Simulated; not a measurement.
A surface is cut from this relaxed crystal of GaSb:

```
Ga Sb
1.0
     0.00000    3.10692    3.10692
     3.10692    0.00000    3.10692
     3.10692    3.10692    0.00000
Ga Sb
1 1
Direct
  0.00000 0.00000 0.00000
  0.75000 0.75000 0.75000
```

Miller indices refer to the conventional cell of F-43m (No. 216), a = 6.214 Å, b = 6.214 Å, c = 6.214 Å, α = 90.00°, β = 90.00°, γ = 90.00°.

Level of theory: DFT PBE, scalar-relativistic, plane waves, PAW. Cutoff 420 eV, Gaussian smearing of 0.10 eV, no spin polarisation. A dipole correction acts along the normal.

The slab isn't stoichiometric, so its surface energy depends on the chemical potentials; it is given with the excess atoms taken from the element's standard state, a limit at which the compound may itself be unstable, so the figure can be too low. The work function read from the bulk's Fermi level differs by 0.39 eV, so the slab's middle doesn't match the bulk reference (too thin, or relaxed to another structure or magnetic state).

A relaxed slab with low-index faces, about a nanometre thick, has these properties:

```
Surface energy with the excess atoms taken from the elements : 0.94 J/m²
Work function                                                : 5.24 eV
```

(1) Which low-index plane was cut, and which atoms end it?

Spin-orbit coupling is left out, which matters for the bands of heavy elements.

## Answers

(1) The (100) plane, with Sb in the top plane and Sb in the bottom one as cut, before relaxation. The planes from bottom to top: Sb, Ga, Sb, Ga, Sb, Ga, Sb, Ga, Sb.

Run times: 6 of the runs behind this (inputs of 2 to 9 atoms) needed 9.5 s to 7.4 min of wall time each (median 25 s), on 1 to 2 threads of AMD EPYC 9R45 (Zen 5) or Arm Neoverse V2 (where recorded). For example: PBE cell relaxation (2 atoms), 9.5 s on 2 threads; PBE single point (2 runs, 2 to 9 atoms), 22 s to 2.2 min each on one thread; PBE relaxation (9 atoms), 7.4 min on one thread. This isn't a like-for-like benchmark. Some hosts were shared with other jobs. The program was a development build.
